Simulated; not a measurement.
CuPd as a strained film

Theory: DFT PBEsol, scalar-relativistic, plane waves, PAW. Settings: 420 eV cutoff, 18×18×18 k-mesh, Gaussian smearing of 0.10 eV, no spin polarisation.

Starting point, cell and atoms relaxed:

```yaml
crystal:
  lattice:
    - [2.96147, 0.00000, 0.00000]
    - [0.00000, 2.96147, 0.00000]
    - [0.00000, 0.00000, 2.96147]
  atoms:
    - { symbol: Cu, position: [0.00000, 0.00000, 0.00000] }
    - { symbol: Pd, position: [0.50000, 0.50000, 0.50000] }
```

The a-b plane is strained alike in both directions, as on a substrate, while c and the atoms relax within the symmetry that the strain leaves. Stress is positive in compression; energies are free energies at the smearing used, per atom. In a metal the modulus and the response of c depend on the k mesh and the smearing, and in simple metals such as Al they can be off by tens of per cent.

```tsv
strain (%)	c (Å)	σ in plane (GPa)	ΔE (meV/atom)
-3.0	3.1349	1.51	4.89
-2.0	3.0718	1.32	2.49
-1.0	3.0143	0.80	0.69
+0.0	2.9615	0.04	0.00
+1.0	2.9145	-0.96	0.76
+2.0	2.8702	-1.98	3.13
+3.0	2.8274	-2.95	7.07
```

**Question.** Get the biaxial modulus twice, from the stresses and from the energies of the innermost pair.

**Answer.** From stress: M = −Δσ/Δε = (0.80 − (-0.96)) / 0.020 = 88 GPa. Two in-plane directions each store σε/2, so the energy density is Mε²: M = (mean ΔE)/(V ε²) = 0.73 meV / (12.986 Å³ × 0.010²) × 0.16022 GPa Å³/meV = 90 GPa. The two differ by 2 %: energies of a few meV carry noise.

**Question.** How well does Mε², with M from the stresses, predict the outermost points?

**Answer.** 6.4 meV predicted against 4.9 computed at -3.0 %; 6.4 meV predicted against 7.1 computed at +3.0 %. Stretching costs more than compression here, the less common case.

**Question.** How does c respond, and up to what thickness can a film with 1 % or 2 % misfit stay coherent on a thick substrate?

**Answer.** c answers with ε_c = −1.68 ε. In an isotropic solid that ratio is 2ν/(1 − ν), so ν = r/(2 + r) = 0.46. A film of thickness h stores Mε²h per area, 8.8 mJ/m² per nm at 1 %. The Matthews–Blakeslee balance for pure edge misfit dislocations, h = b/(8πf(1 + ν)) × (ln(h/b) + 1), with b taken as the in-plane vector a = 2.96 Å, solved by iteration, gives 2.5 nm at f = 1 % and 0.8 nm at 2 %. This is an isotropic estimate in which the moduli cancel; the real Burgers vector, glide system, anisotropy and slow kinetics can shift it by a factor of a few, mostly upward.

Wall time of the runs with 2 atoms in the input, where recorded: PBEsol single point, 6.1 s; PBEsol cell relaxation (6 runs), 76 s to 2.1 min each. They ran on one thread of Arm Neoverse V2. Launch command: `dft run input.yaml --threads 1 --pin off --max-ram 2560MiB --backend cpu --events-out ev --progress --plain --runs-dir out`. This isn't a like-for-like benchmark. The hosts were shared, and the program was a development build.
